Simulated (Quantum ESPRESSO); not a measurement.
# TaN (P6_3mc) in Quantum ESPRESSO: further runs, part 2 of 2

Quantum ESPRESSO 7.5. The steps go on from the part before.

### Step 3. Band structure, PBE, spin-orbit coupling, no magnetisation

The input, pw.in:

```
&CONTROL
  calculation = 'scf'
  prefix = 'pwscf'
  outdir = './tmp'
  pseudo_dir = './pseudo'
  tprnfor = .true.
  tstress = .true.
  disk_io = 'low'
/
&SYSTEM
  ibrav = 0
  celldm(1) = 8
  nat = 4
  ntyp = 2
  ecutwfc = 84
  nbnd = 52
  occupations = 'smearing'
  smearing = 'fd'
  degauss = 0.00367493
  noncolin = .true.
  lspinorb = .true.
/
&ELECTRONS
  conv_thr = 8d-10
  electron_maxstep = 120
  mixing_beta = 0.5
/
ATOMIC_SPECIES
Ta   180.9479 Ta.upf
N     14.0070 N.upf
CELL_PARAMETERS alat
  0.7204585668937   0.0000000000000   0.0000000000000
 -0.3602292834469   0.6239354217212   0.0000000000000
  0.0000000000000   0.0000000000000   1.1669062433665
ATOMIC_POSITIONS crystal
Ta     0.3333333333    0.6666666667    0.0000000000
Ta     0.6666666667    0.3333333333    0.5000000000
N      0.3333333333    0.6666666667    0.3850000000
N      0.6666666667    0.3333333333    0.8850000000
K_POINTS automatic
10 10 6 0 0 0
```

The input, pp_density.in:

```
&INPUTPP
  prefix = 'pwscf'
  outdir = './tmp'
  filplot = 'density.dat'
  plot_num = 0
/
&PLOT
  nfile = 1
  filepp(1) = 'density.dat'
  iflag = 3
  output_format = 6
  fileout = 'density.cube'
/
```

The input, pp_potential.in:

```
&INPUTPP
  prefix = 'pwscf'
  outdir = './tmp'
  filplot = 'potential.dat'
  plot_num = 11
/
&PLOT
  nfile = 1
  filepp(1) = 'potential.dat'
  iflag = 3
  output_format = 6
  fileout = 'potential.cube'
/
```

The input, bands.in:

```
&CONTROL
  calculation = 'bands'
  prefix = 'pwscf'
  outdir = './tmp'
  pseudo_dir = './pseudo'
  disk_io = 'low'
  verbosity = 'high'
/
&SYSTEM
  ibrav = 0
  celldm(1) = 8
  nat = 4
  ntyp = 2
  ecutwfc = 84
  nbnd = 52
  occupations = 'smearing'
  smearing = 'fd'
  degauss = 0.00367493
  noncolin = .true.
  lspinorb = .true.
/
&ELECTRONS
  conv_thr = 1d-08
  electron_maxstep = 120
  mixing_beta = 0.5
  diago_full_acc = .true.
  startingwfc = 'random'
/
ATOMIC_SPECIES
Ta   180.9479 Ta.upf
N     14.0070 N.upf
CELL_PARAMETERS alat
  0.7204585668937   0.0000000000000   0.0000000000000
 -0.3602292834469   0.6239354217212   0.0000000000000
  0.0000000000000   0.0000000000000   1.1669062433665
ATOMIC_POSITIONS crystal
Ta     0.3333333333    0.6666666667    0.0000000000
Ta     0.6666666667    0.3333333333    0.5000000000
N      0.3333333333    0.6666666667    0.3850000000
N      0.6666666667    0.3333333333    0.8850000000
K_POINTS crystal
60
 0.0000000000  0.0000000000  0.0000000000 1
 0.0714285714  0.0000000000  0.0000000000 1
 0.1428571429  0.0000000000  0.0000000000 1
 0.2142857143  0.0000000000  0.0000000000 1
 0.2857142857  0.0000000000  0.0000000000 1
 0.3571428571  0.0000000000  0.0000000000 1
 0.4285714286  0.0000000000  0.0000000000 1
 0.5000000000  0.0000000000  0.0000000000 1
 0.4583333333  0.0833333333  0.0000000000 1
 0.4166666667  0.1666666667  0.0000000000 1
 0.3750000000  0.2500000000  0.0000000000 1
 0.3333333333  0.3333333333  0.0000000000 1
 0.2962962963  0.2962962963  0.0000000000 1
 0.2592592593  0.2592592593  0.0000000000 1
 0.2222222222  0.2222222222  0.0000000000 1
 0.1851851852  0.1851851852  0.0000000000 1
 0.1481481481  0.1481481481  0.0000000000 1
 0.1111111111  0.1111111111  0.0000000000 1
 0.0740740741  0.0740740741  0.0000000000 1
 0.0370370370  0.0370370370  0.0000000000 1
 0.0000000000  0.0000000000  0.0000000000 1
 0.0000000000  0.0000000000  0.1250000000 1
 0.0000000000  0.0000000000  0.2500000000 1
 0.0000000000  0.0000000000  0.3750000000 1
 0.0000000000  0.0000000000  0.5000000000 1
 0.0625000000  0.0000000000  0.5000000000 1
 0.1250000000  0.0000000000  0.5000000000 1
 0.1875000000  0.0000000000  0.5000000000 1
 0.2500000000  0.0000000000  0.5000000000 1
 0.3125000000  0.0000000000  0.5000000000 1
 0.3750000000  0.0000000000  0.5000000000 1
 0.4375000000  0.0000000000  0.5000000000 1
 0.5000000000  0.0000000000  0.5000000000 1
 0.4666666667  0.0666666667  0.5000000000 1
 0.4333333333  0.1333333333  0.5000000000 1
 0.4000000000  0.2000000000  0.5000000000 1
 0.3666666667  0.2666666667  0.5000000000 1
 0.3333333333  0.3333333333  0.5000000000 1
 0.3030303030  0.3030303030  0.5000000000 1
 0.2727272727  0.2727272727  0.5000000000 1
 0.2424242424  0.2424242424  0.5000000000 1
 0.2121212121  0.2121212121  0.5000000000 1
 0.1818181818  0.1818181818  0.5000000000 1
 0.1515151515  0.1515151515  0.5000000000 1
 0.1212121212  0.1212121212  0.5000000000 1
 0.0909090909  0.0909090909  0.5000000000 1
 0.0606060606  0.0606060606  0.5000000000 1
 0.0303030303  0.0303030303  0.5000000000 1
 0.0000000000  0.0000000000  0.5000000000 1
 0.5000000000  0.0000000000  0.5000000000 1
 0.5000000000  0.0000000000  0.4000000000 1
 0.5000000000  0.0000000000  0.3000000000 1
 0.5000000000  0.0000000000  0.2000000000 1
 0.5000000000  0.0000000000  0.1000000000 1
 0.5000000000  0.0000000000  0.0000000000 1
 0.3333333333  0.3333333333  0.0000000000 1
 0.3333333333  0.3333333333  0.1250000000 1
 0.3333333333  0.3333333333  0.2500000000 1
 0.3333333333  0.3333333333  0.3750000000 1
 0.3333333333  0.3333333333  0.5000000000 1
```

Potentials or basis: PseudoDojo 0.4 FR PBE standard.

On the command line:

```bash
> OMP_NUM_THREADS=1 pw.x -in pw.in > pw.out
> OMP_NUM_THREADS=1 pp.x -in pp_density.in > pp_density.out
> OMP_NUM_THREADS=1 pp.x -in pp_potential.in > pp_potential.out
> OMP_NUM_THREADS=1 pw.x -in bands.in > bands.out
```

pw.out:

```text
This program is part of the open-source Quantum ESPRESSO suite
     for quantum simulation of materials; please cite
         "P. Giannozzi et al., J. Phys.:Condens. Matter 21 395502 (2009);
         "P. Giannozzi et al., J. Phys.:Condens. Matter 29 465901 (2017);
         "P. Giannozzi et al., J. Chem. Phys. 152 154105 (2020);
     in publications or presentations arising from this work. More details at

     Message from routine setup:
     using ibrav=0 with symmetry is DISCOURAGED, use correct ibrav instead

     G-vector sticks info
     --------------------
     sticks:   dense  smooth     PW     G-vecs:    dense   smooth      PW
     Sum         769     769    223                27871    27871    4367

     Using Slab Decomposition

     bravais-lattice index     =            0
     lattice parameter (alat)  =       8.0000  a.u.
     unit-cell volume          =     268.5682 (a.u.)^3
     number of atoms/cell      =            4
     number of atomic types    =            2
     number of electrons       =        36.00
     number of Kohn-Sham states=           52
     kinetic-energy cutoff     =      84.0000  Ry
     charge density cutoff     =     336.0000  Ry
     scf convergence threshold =      8.0E-10
     mixing beta               =       0.5000
     number of iterations used =            8  plain     mixing
     Exchange-correlation= PBE
                           (   1   4   3   4   0   0   0)
     Non magnetic calculation with spin-orbit

     celldm(1)=   8.000000  celldm(2)=   0.000000  celldm(3)=   0.000000
     celldm(4)=   0.000000  celldm(5)=   0.000000  celldm(6)=   0.000000

     crystal axes: (cart. coord. in units of alat)
               a(1) = (   0.720459   0.000000   0.000000 )
               a(2) = (  -0.360229   0.623935   0.000000 )
               a(3) = (   0.000000   0.000000   1.166906 )

     reciprocal axes: (cart. coord. in units 2 pi/alat)
               b(1) = (  1.388005  0.801365 -0.000000 )
               b(2) = (  0.000000  1.602730  0.000000 )
               b(3) = (  0.000000 -0.000000  0.856967 )

     PseudoPot. # 1 for Ta read from file:
     Ta.upf
     Pseudo is Norm-conserving + core correction, Zval = 13.0
     Generated using ONCVPSP code by D. R. Hamann
     Using radial grid of 1484 points, 14 beta functions with:
                l(1) =   0
[... 102 lines left out ...]

     starting charge      35.9981, renormalised to      36.0000
     Starting wfcs are   56 randomized atomic wfcs

     Self-consistent Calculation

     iteration #  1     ecut=    84.00 Ry     beta= 0.50
     Davidson diagonalization with overlap
     ethr =  1.00E-02,  avg # of iterations =  3.0

     total energy              =    -301.80193142 Ry
     estimated scf accuracy    <       1.32582059 Ry
[... 57 lines left out ...]
     iteration # 10     ecut=    84.00 Ry     beta= 0.50
     Davidson diagonalization with overlap
     ethr =  3.60E-12,  avg # of iterations =  2.0

     End of self-consistent calculation

          k = 0.0000 0.0000 0.0000 (  3477 PWs)   bands (ev):

   -45.6062 -45.6062 -45.5103 -45.5103 -18.7911 -18.7911 -18.4405 -18.4405
   -10.9618 -10.9618 -10.0410 -10.0410  -9.8030  -9.8030  -9.7511  -9.7511
     3.2950   3.2950   4.9078   4.9078  13.6810  13.6810  13.7371  13.7371
    14.0512  14.0512  14.4573  14.4573  14.6899  14.6899  15.1736  15.1736
    21.7633  21.7633  21.8026  21.8026  22.1697  22.1697  24.5498  24.5498
    25.2499  25.2499  25.4433  25.4433  27.0698  27.0698  28.1521  28.1521
    29.1057  29.1057  29.3243  29.3243
[... 213 lines left out ...]
   -45.5052 -45.5052 -45.4894 -45.4894 -18.8719 -18.8719 -18.8119 -18.8119
   -11.1041 -11.1041 -10.9920 -10.9920 -10.3187 -10.3187 -10.1156 -10.1156
     5.4490   5.4490   5.8364   5.8364  12.7799  12.7799  12.9731  12.9731
    15.3969  15.3969  15.8871  15.8871  16.1789  16.1789  16.7449  16.7449
    21.3195  21.3195  22.3431  22.3431  24.1561  24.1561  24.4438  24.4438
    24.6435  24.6435  25.4055  25.4055  27.1324  27.1324  27.9154  27.9154
    28.1500  28.1500  28.7925  28.7925

          k = 0.0000-0.8014-0.4285 (  3464 PWs)   bands (ev):

   -45.4973 -45.4973 -45.4973 -45.4973 -18.8430 -18.8430 -18.8430 -18.8430
   -11.0652 -11.0652 -11.0652 -11.0652 -10.1949 -10.1949 -10.1949 -10.1949
     5.6622   5.6622   5.6622   5.6622  12.7134  12.7134  12.7134  12.7134
    15.7595  15.7595  15.7595  15.7595  16.2803  16.2803  16.2803  16.2803
    22.0883  22.0883  22.0883  22.0883  24.6587  24.6587  24.6587  24.6587
    24.9176  24.9176  24.9176  24.9176  27.5357  27.5357  27.5357  27.5357
    28.4033  28.4033  28.4033  28.4033
[... 313 lines left out ...]
   -45.4907 -45.4907 -45.4907 -45.4907 -18.9088 -18.9088 -18.8161 -18.8161
   -11.2825 -11.2825 -10.7265 -10.7265 -10.5371 -10.5371 -10.2282 -10.2282
     5.6422   5.6422   6.2228   6.2228  13.5385  13.5385  13.7493  13.7493
    14.6664  14.6664  15.2326  15.2326  16.2597  16.2597  16.3558  16.3558
    20.6204  20.6204  20.9482  20.9482  24.3665  24.3665  24.5076  24.5076
    25.3063  25.3063  25.6772  25.6772  27.0760  27.0760  27.1668  27.1668
    30.0000  30.0000  30.4015  30.4015

     the Fermi energy is    22.5698 ev

!    total energy              =    -302.25323620 Ry
     estimated scf accuracy    <          7.1E-11 Ry
     smearing contrib. (-TS)   =      -0.00087397 Ry
     internal energy E=F+TS    =    -302.25236223 Ry

     The total energy is F=E-TS. E is the sum of the following terms:
     one-electron contribution =     -22.13118188 Ry
     hartree contribution      =      37.03610761 Ry
     xc contribution           =     -72.97179297 Ry
     ewald contribution        =    -244.18549499 Ry

     convergence has been achieved in  10 iterations

     Forces acting on atoms (cartesian axes, Ry/au):

     atom    1 type  1   force =     0.00000000   -0.00000000    0.09072179
     atom    2 type  1   force =     0.00000000    0.00000000    0.09072179
     atom    3 type  2   force =     0.00000000    0.00000000   -0.09072179
     atom    4 type  2   force =     0.00000000   -0.00000000   -0.09072179

     Total force =     0.181444     Total SCF correction =     0.000001

     Computing stress (Cartesian axis) and pressure

          total   stress  (Ry/bohr**3)                   (kbar)     P=     1350.87
   0.00972445   0.00000000   0.00000000         1430.52        0.00        0.00
   0.00000000   0.00972445   0.00000000            0.00     1430.52        0.00
   0.00000000   0.00000000   0.00810023            0.00        0.00     1191.59

=------------------------------------------------------------------------------=
   JOB DONE.
=------------------------------------------------------------------------------=
```

What came out:

- Free energy: -4112.3648 eV
- Pressure: 135.1 GPa
- Largest force: 2.333 eV/Å
- Band gap on the k mesh: none (metal or under the smearing width)

Forces in eV/Å, atoms in the order of the input:
```
Ta   0.000  0.000  2.333
Ta   0.000  0.000  2.333
N    0.000  0.000 -2.333
N    0.000  0.000 -2.333
```

Stress tensor (GPa, compression positive):
```
143.05   0.00   0.00
  0.00 143.05   0.00
  0.00   0.00 119.16
```

Levels at the corners of the path, in eV from the Fermi level:
```csv
point,band 34,band 35,band 36,band 37,band 38,band 39
Γ,-0.81,-0.77,-0.77,-0.40,-0.40,1.98
M,-2.41,-1.03,-1.03,0.37,0.37,1.48
K,-2.59,-1.89,-1.58,-1.58,-1.45,-0.88
Γ,-0.81,-0.77,-0.77,-0.40,-0.40,1.98
A,1.17,1.17,1.17,1.31,1.31,1.31
L,-0.48,-0.48,-0.48,2.09,2.09,2.09
H,-2.16,-1.85,-1.85,1.86,1.86,2.04
A,1.17,1.17,1.17,1.31,1.31,1.31
L,-0.48,-0.48,-0.48,2.09,2.09,2.09
M,-2.41,-1.03,-1.03,0.37,0.37,1.48
K,-2.59,-1.89,-1.58,-1.58,-1.45,-0.88
H,-2.16,-1.85,-1.85,1.86,1.86,2.04
```

Caveat: the pressure on the cell as given is tens of GPa; forces of over 1 eV/Å show positions far from the minimum, so gaps and moduli don't describe the material at rest.
